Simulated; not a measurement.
P under changes of volume

One of the cells (16.144 Å³/atom); the others are scaled copies at fixed shape and fractional positions:

```
P
1.0
     1.72573    0.99635    3.12968
    -1.72573    0.99635    3.12968
     0.00000   -1.99270    3.12968
P
2
Cartesian
  0.0000 0.0000 7.2570
  0.0000 0.0000 2.1321
```

This isn't the form of P at room conditions, which is orthorhombic.

| Item | Value |
| --- | --- |
| Program | unnamed code |
| Functional | r2SCAN |
| Potentials or basis | all-electron LAPW, scalar-relativistic |
| Cutoff | 219 eV (chosen from the basis error) |
| Basis error allowed | 0.001 eV/atom |
| k mesh | 9 × 9 × 9 |
| Occupations | fermi-dirac, width 0.05 eV |
| Spin | no spin polarisation |

| volume (Å³/atom) | energy over the lowest point (meV/atom) | pressure (GPa) | largest force (eV/Å) |
| --- | --- | --- | --- |
| 15.175 | 22.72 | 7.2 | 0.418 |
| 15.498 | 10.80 | 4.7 | 0.271 |
| 15.821 | 3.48 | 2.7 | 0.150 |
| 16.144 | 0.00 | 0.7 | 0.027 |
| 16.467 | ? | ? | ? |
| 16.789 | 4.12 | -2.8 | 0.249 |
| 17.112 | 11.24 | -4.3 | 0.373 |

Q: What does the run at 16.467 Å³/atom give?

A: Energy over the lowest point 0.28 meV/atom; pressure -1.1 GPa; largest force 0.113 eV/Å.

Worked out: A Birch-Murnaghan fit of order 3 (a polynomial in V^(-2/3)) to the other rows has its minimum at 16.27 Å³/atom with B0 = V·E''(V) = 91 GPa (rough, since the energies scatter) at fixed shape and positions, which overstates the stiffness. It gives 0.34 meV/atom at 16.467 Å³/atom, against the run's 0.28, and -dE/dV = -1.1 GPa, against -1.1.

Energies are extrapolated to zero smearing.

Timing: 7 timed runs behind this (r2SCAN single point; inputs of 2 atoms) needed 9.5 to 11 s of wall time each (median 9.8 s), on one thread of Arm Neoverse V1. Launch command: `dft run input.yaml --threads 1 --pin off --max-ram 3072MiB --backend cpu --events-out ev --progress --plain --runs-dir out`. The hosts were shared with other jobs. The program was a development build.
